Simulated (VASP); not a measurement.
# Rb3Sb (P6_3/mmc) in VASP: single point with PBE

Aim: the single point of Rb3Sb with PBE.

All numbers are computed with VASP 6.6.1; they aren't measurements. Logs are shortened: lines on timing, memory, paths and dates and some standing lists are left out, and cuts for length are marked.

### 1 The structure

It takes space group P6_3/mmc (No. 194, hexagonal). Conventional cell: a = 6.421 Å, b = 6.421 Å, c = 11.377 Å, α = 90.00°, β = 90.00°, γ = 120.00°. Rb (site symmetry -6m2) has 3 Sb at 3.71 Å and 6 Rb at 4.18 Å as nearest neighbours. Around Rb (site symmetry 3m) lie 4 Sb at 3.76 to 4.18 Å and 7 Rb at 3.85 to 4.18 Å. Sb (site symmetry -6m2) is surrounded by 11 Rb at 3.71 to 4.18 Å.

The cell comes from a database or a generator and needn't be the stable form of this composition.

### 2 Single point, PBE

Contents of INCAR:

```
  ALGO = Fast
  EDIFF = 1E-6
  ENCUT = 520
  GGA = PE
  ISIF = 2
  ISMEAR = 0
  LASPH = T
  LCHARG = F
  LREAL = F
  LWAVE = F
  NBANDS = 42
  NELM = 100
  PREC = Accurate
  SIGMA = 0.05
```

Contents of KPOINTS:

```
k-points
0
Gamma
  6 6 4
```

Contents of POSCAR:

```
Rb3Sb
1.0
    6.4211940190      0.0000000000      0.0000000000
   -3.2105970095      5.5609171431      0.0000000000
    0.0000000000      0.0000000000     11.3767327447
Rb Sb
6 2
Direct
    0.0000000000      0.0000000000      0.2500000000
    0.0000000000      0.0000000000      0.7500000000
    0.3333333333      0.6666666667      0.5805779306
    0.6666666667      0.3333333333      0.0805779306
    0.6666666667      0.3333333333      0.4194220694
    0.3333333333      0.6666666667      0.9194220694
    0.3333333333      0.6666666667      0.2500000000
    0.6666666667      0.3333333333      0.7500000000
```

Potentials or basis: VASP PAW PBE potentials, release 64 (Rb_sv, Sb).

Started as:

```console
$ cat potpaw_PBE.64/Rb_sv/POTCAR potpaw_PBE.64/Sb/POTCAR > POTCAR
$ mpirun -np 1 vasp_std > vasp.out
```

OUTCAR:

```text
EDIFF = 1E-6
   ENCUT = 520
   GGA = PE
   ISIF = 2
   ISMEAR = 0
   LASPH = T
   LREAL = F
   NELM = 100
   PREC = Accurate

 ion  position               nearest neighbor table
   1  0.000  0.000  0.250-   7 3.71   7 3.71   7 3.71   4 4.18   5 4.18   5 4.18   4 4.18   5 4.18
                             4 4.18   3 5.28   6 5.28   6 5.28   3 5.28   6 5.28   3 5.28   2 5.69
   2  0.000  0.000  0.750-   8 3.71   8 3.71   8 3.71   3 4.18   6 4.18   3 4.18   6 4.18   3 4.18
                             6 4.18   5 5.28   4 5.28   5 5.28   4 5.28   5 5.28   4 5.28   1 5.69
   3  0.333  0.667  0.581-   7 3.76   6 3.85   5 4.14   5 4.14   5 4.14   2 4.18   8 4.18   8 4.18
                             2 4.18   2 4.18   8 4.18   1 5.28   1 5.28   1 5.28
   4  0.667  0.333  0.081-   8 3.76   5 3.85   6 4.14   6 4.14   6 4.14   7 4.18   1 4.18   7 4.18
                             1 4.18   1 4.18   7 4.18   2 5.28   2 5.28   2 5.28
   5  0.667  0.333  0.419-   8 3.76   4 3.85   3 4.14   3 4.14   3 4.14   7 4.18   1 4.18   7 4.18
                             1 4.18   1 4.18   7 4.18   2 5.28   2 5.28   2 5.28
   6  0.333  0.667  0.919-   7 3.76   3 3.85   4 4.14   4 4.14   4 4.14   2 4.18   8 4.18   8 4.18
                             2 4.18   2 4.18   8 4.18   1 5.28   1 5.28   1 5.28
   7  0.333  0.667  0.250-   1 3.71   1 3.71   1 3.71   6 3.76   3 3.76   4 4.18   5 4.18   4 4.18
                             5 4.18   4 4.18   5 4.18
   8  0.667  0.333  0.750-   2 3.71   2 3.71   2 3.71   5 3.76   4 3.76   6 4.18   3 4.18   6 4.18
                             3 4.18   6 4.18   3 4.18

  LATTYP: Found a hexagonal cell.
 ALAT       =     6.4211940190
 C/A-ratio  =     1.7717472344

  Lattice vectors:

 A1 = (   6.4211940190,   0.0000000000,   0.0000000000)
 A2 = (  -3.2105970095,   5.5609171431,   0.0000000000)
 A3 = (   0.0000000000,   0.0000000000,  11.3767327447)

Analysis of symmetry for initial positions (statically):
=====================================================================
 Subroutine PRICEL returns:
 Original cell was already a primitive cell.

 Routine SETGRP: Setting up the symmetry group for a
 hexagonal supercell.

 Subroutine GETGRP returns: Found 24 space group operations
 (whereof 12 operations were pure point group operations)
 out of a pool of 24 trial point group operations.

The static configuration has the point symmetry D_3d.
 The point group associated with its full space group is D_6h.

Analysis of symmetry for dynamics (positions and initial velocities):
=====================================================================
 Subroutine PRICEL returns:
 Original cell was already a primitive cell.

 Routine SETGRP: Setting up the symmetry group for a
 hexagonal supercell.

 Subroutine GETGRP returns: Found 24 space group operations
 (whereof 12 operations were pure point group operations)
 out of a pool of 24 trial point group operations.

The dynamic configuration has the point symmetry D_3d.
 The point group associated with its full space group is D_6h.

 Subroutine INISYM returns: Found 24 space group operations
 (whereof 12 operations are pure point group operations),
 and found     1 'primitive' translations

----------------------------------------------------------------------------------------

                                     Primitive cell

  volume of cell :     406.2373

  direct lattice vectors                    reciprocal lattice vectors
     6.421194019  0.000000000  0.000000000     0.155734276  0.089913226  0.000000000
    -3.210597009  5.560917143  0.000000000     0.000000000  0.179826452  0.000000000
     0.000000000  0.000000000 11.376732745     0.000000000  0.000000000  0.087898698

  length of vectors
     6.421194019  6.421194019 11.376732745     0.179826452  0.179826452  0.087898698

  position of ions in fractional coordinates (direct lattice)
     0.000000000  0.000000000  0.250000000
     0.000000000  0.000000000  0.750000000
     0.333333333  0.666666667  0.580577931
     0.666666667  0.333333333  0.080577931
     0.666666667  0.333333333  0.419422069
     0.333333333  0.666666667  0.919422069
     0.333333333  0.666666667  0.250000000
     0.666666667  0.333333333  0.750000000

  ion indices of the primitive-cell ions
   primitive index   ion index
                 1           1
                 2           2
                 3           3
                 4           4
                 5           5
                 6           6
                 7           7
                 8           8

----------------------------------------------------------------------------------------

 KPOINTS: k-points

Automatic generation of k-mesh.
 Grid dimensions read from file:
 generate k-points for:    6    6    4

 Generating k-lattice:

  Cartesian coordinates                     Fractional coordinates (reciprocal lattice)
     0.025955713  0.014985538  0.000000000     0.166666667  0.000000000  0.000000000
     0.000000000  0.029971075  0.000000000     0.000000000  0.166666667  0.000000000
     0.000000000  0.000000000  0.021974675     0.000000000  0.000000000  0.250000000

  Length of vectors
     0.029971075  0.029971075  0.021974675

  Shift w.r.t. Gamma in fractional coordinates (k-lattice)
     0.000000000  0.000000000  0.000000000

 Subroutine IBZKPT returns following result:
 ===========================================

 Found     21 irreducible k-points:

 Following reciprocal coordinates:
            Coordinates               Weight
  0.000000  0.000000  0.000000      1.000000
  0.166667 -0.000000  0.000000      6.000000
  0.333333  0.000000  0.000000      6.000000
  0.500000  0.000000  0.000000      3.000000
  0.166667  0.166667  0.000000      6.000000
  0.333333  0.166667  0.000000     12.000000
[... 13 lines left out ...]
  0.333333  0.166667  0.500000     12.000000
  0.333333  0.333333  0.500000      2.000000
   k-points           NKPTS =     21   k-points in BZ     NKDIM =     21   number of bands    NBANDS=     42
   number of dos      NEDOS =    301   number of ions     NIONS =      8
   total plane-waves  NPLWV = 207360
   dimension x,y,z NGX =    48 NGY =   48 NGZ =   90
   dimension x,y,z NGXF=    96 NGYF=   96 NGZF=  180
   ions per type =               6   2
   NGX,Y,Z   is equivalent  to a cutoff of  12.43, 12.43, 13.15 a.u.
   NGXF,Y,Z  is equivalent  to a cutoff of  24.85, 24.85, 26.30 a.u.
 SYSTEM =  unknown system
   PREC   = accura    normal or accurate (medium, high low for compatibility)
   ISTART =      0    job   : 0-new  1-cont  2-samecut
   ICHARG =      2    charge: 1-file 2-atom 10-const
   ISPIN  =      1    spin polarized calculation?
   LNONCOLLINEAR =      F non collinear calculations
   LSORBIT =      F    spin-orbit coupling
   LASPH  =      T    aspherical Exc in radial PAW
   ENCUT  =  520.0 eV  38.22 Ry    6.18 a.u.  11.94 11.94 21.15*2*pi/ulx,y,z
   NELM   =    100;   NELMIN=  2; NELMDL= -5     # of ELM steps
   EDIFF  = 0.1E-05   stopping-criterion for ELM
   LREAL  =      F    real-space projection
   EDIFFG = 0.1E-04   stopping-criterion for IOM
   NSW    =      0    number of steps for IOM
   IBRION =     -1    ionic relax: 0-MD 1-quasi-New 2-CG
   NFREE  =      0    steps in history (QN), initial steepest desc. (CG)
   ISIF   =      2    stress and relaxation
   ISYM   =      2    0-nonsym 1-usesym 2-fastsym
   POTIM  = 0.5000    time-step for ionic-motion
   TEBEG  =    0.0;   TEEND  =   0.0 temperature during run
   PSTRESS=    0.0 pullay stress
   NELECT =      64.0000    total number of electrons
   NUPDOWN=      -1.0000    fix difference up-down
   EMIN   =  10.00;   EMAX   =-10.00  energy-range for DOS
   EFERMI =   0.00;   METHOD = LEGACY
   ISMEAR =     0;   SIGMA  =   0.05  broadening in eV -4-tet -1-fermi 0-gaus
   EFERMI_NEDOS =   21; number of points for ismear=-14 and -15
   IALGO  =     68    algorithm
   IMIX   =      4    mixing-type and parameters
     AMIX     =   0.40;   BMIX     =  1.00
     AMIX_MAG =   1.60;   BMIX_MAG =  1.00
  volume/ion in A,a.u.               =      50.78       342.68
  Fermi-wavevector in a.u.,A,eV,Ry     =   0.884182  1.670861 10.636728  0.781777
  Thomas-Fermi vector in A             =   2.005048
   LORBIT       =      0    0 simple, 1 ext, 2 COOP (PROOUT), +10 PAW based schemes
   GGA     = PE    functional components
   LHFCALC =     F    Hartree Fock is set to
   AEXX    =    0.0000 exact exchange contribution
   IVDW    =     0    specifies the selected vdW correction
   LEPSILON=     F    determine dielectric tensor
   LRPA    =     F    only Hartree local field effects (RPA)
 non-spin polarized calculation
 RMM-DIIS sequential band-by-band and
 Gauss-broadening in eV      SIGMA  =   0.05
  energy-cutoff  :      520.00
  volume of cell :      406.24
 maximum number of plane-waves:     11010
 NGX is ok and might be reduce to    48
   NGX = 23   NGY = 23   NGZ = 43

 number of electron      63.9999998 magnetization

 Free energy of the ion-electron system (eV)
  ---------------------------------------------------
  ext. energy  EPLUGINS =         0.00000000
  ---------------------------------------------------
  free energy    TOTEN  =       -16.79768417 eV

  energy without entropy =      -16.79717785  energy(sigma->0) =      -16.79743101

 E-fermi :   1.0466     XC(G=0):  -6.9692

 val. band max:        0.9864105810   @ k =   0.5000   0.0000   0.0000
 cond. band min:       1.0667319099   @ k =   0.0000   0.0000   0.0000
 fundamental gap:      0.0803213289
 Fermi energy:         1.0465575722

 k-point     1 :       0.0000    0.0000    0.0000
  band No.  band energies     occupation
      1     -26.8632      2.00000
      2     -26.8420      2.00000
      3     -26.8365      2.00000
      4     -26.8154      2.00000
      5     -26.5441      2.00000
      6     -26.5440      2.00000
[... 34 lines left out ...]
     41       4.4002      0.00000
     42       4.4082      0.00000

 k-point     2 :       0.1667   -0.0000    0.0000
  band No.  band energies     occupation
      1     -26.8614      2.00000
      2     -26.8404      2.00000
      3     -26.8379      2.00000
      4     -26.8169      2.00000
      5     -26.5443      2.00000
      6     -26.5442      2.00000
[... 34 lines left out ...]
     41       4.4490      0.00000
     42       4.4652      0.00000

 k-point     3 :       0.3333    0.0000    0.0000
  band No.  band energies     occupation
      1     -26.8569      2.00000
      2     -26.8415      2.00000
      3     -26.8363      2.00000
      4     -26.8210      2.00000
      5     -26.5447      2.00000
      6     -26.5446      2.00000
[... 34 lines left out ...]
     41       4.6855      0.00000
     42       4.7385      0.00000

 k-point     4 :       0.5000    0.0000    0.0000
  band No.  band energies     occupation
      1     -26.8534      2.00000
      2     -26.8446      2.00000
      3     -26.8331      2.00000
      4     -26.8242      2.00000
      5     -26.5449      2.00000
      6     -26.5447      2.00000
[... 709 lines left out ...]
     41       4.3588      0.00000
     42       4.3689      0.00000

 k-point    20 :       0.3333    0.1667    0.5000
  band No.  band energies     occupation
      1     -26.8499      2.00000
      2     -26.8499      2.00000
      3     -26.8277      2.00000
      4     -26.8277      2.00000
      5     -26.5448      2.00000
      6     -26.5448      2.00000
[... 34 lines left out ...]
     41       4.7415      0.00000
     42       4.7593      0.00000

 k-point    21 :       0.3333    0.3333    0.5000
  band No.  band energies     occupation
      1     -26.8489      2.00000
      2     -26.8489      2.00000
      3     -26.8286      2.00000
      4     -26.8286      2.00000
      5     -26.5449      2.00000
      6     -26.5449      2.00000
[... 34 lines left out ...]
     41       4.8379      0.00000
     42       4.9498      0.00000

------------------------ aborting loop because EDIFF is reached ----------------------------------------

  FORCE on cell =-STRESS in cart. coord.  units (eV):
  Direction    XX          YY          ZZ          XY          YZ          ZX
  --------------------------------------------------------------------------------------
  -------------------------------------------------------------------------------------
  Total        0.0884584      0.0884584      0.0369419      0.0000000      0.0000000      0.0000000
  in kB        0.3488749      0.3488749      0.1456968      0.0000000      0.0000000      0.0000000
  external PRESSURE =       0.2811488 kB  Pullay stress =       0.0000000 kB

 VOLUME and BASIS-vectors are now :
 -----------------------------------------------------------------------------
  energy-cutoff  :      520.00
  volume of cell :      406.24
      direct lattice vectors                 reciprocal lattice vectors
     6.421194019  0.000000000  0.000000000     0.155734276  0.089913226  0.000000000
    -3.210597009  5.560917143  0.000000000     0.000000000  0.179826452  0.000000000
     0.000000000  0.000000000 11.376732745     0.000000000  0.000000000  0.087898698

 POSITION                                       TOTAL-FORCE (eV/Angst)
 -----------------------------------------------------------------------------------
      0.00000      0.00000      2.84418        -0.000000     -0.000000      0.000000
      0.00000      0.00000      8.53255        -0.000000      0.000000      0.000000
     -0.00000      3.70728      6.60508        -0.000000      0.000000      0.002528
      3.21060      1.85364      0.91671         0.000000      0.000000      0.002528
      3.21060      1.85364      4.77165         0.000000     -0.000000     -0.002528
     -0.00000      3.70728     10.46002        -0.000000     -0.000000     -0.002528
     -0.00000      3.70728      2.84418        -0.000000      0.000000      0.000000
      3.21060      1.85364      8.53255        -0.000000     -0.000000      0.000000
 -----------------------------------------------------------------------------------
    total drift:                                0.000000     -0.000000      0.000000

  FREE ENERGIE OF THE ION-ELECTRON SYSTEM (eV)
  ---------------------------------------------------
  free  energy   TOTEN  =       -16.7976841691 eV

  energy  without entropy=      -16.7971778491  energy(sigma->0) =      -16.79743101
```

Wall time 9.3 min (1 thread of Intel Xeon Platinum 8488C (Sapphire Rapids), shared host); peak memory 0.65 GiB.

Results:

| Quantity | Value |
| --- | --- |
| Free energy | -16.7977 eV |
| Pressure | 0.0 GPa |
| Band gap on the k mesh | 0.08 eV, indirect (least direct gap 0.20 eV) |

Forces on the atoms (eV/Å):
```
Rb   0.000  0.000  0.000
Rb   0.000  0.000  0.000
Rb   0.000  0.000  0.003
Rb   0.000  0.000  0.003
Rb   0.000  0.000 -0.003
Rb   0.000  0.000 -0.003
Sb   0.000  0.000  0.000
Sb   0.000  0.000  0.000
```

Caveat: spin-orbit coupling is left out, which moves the levels of the heavy elements.
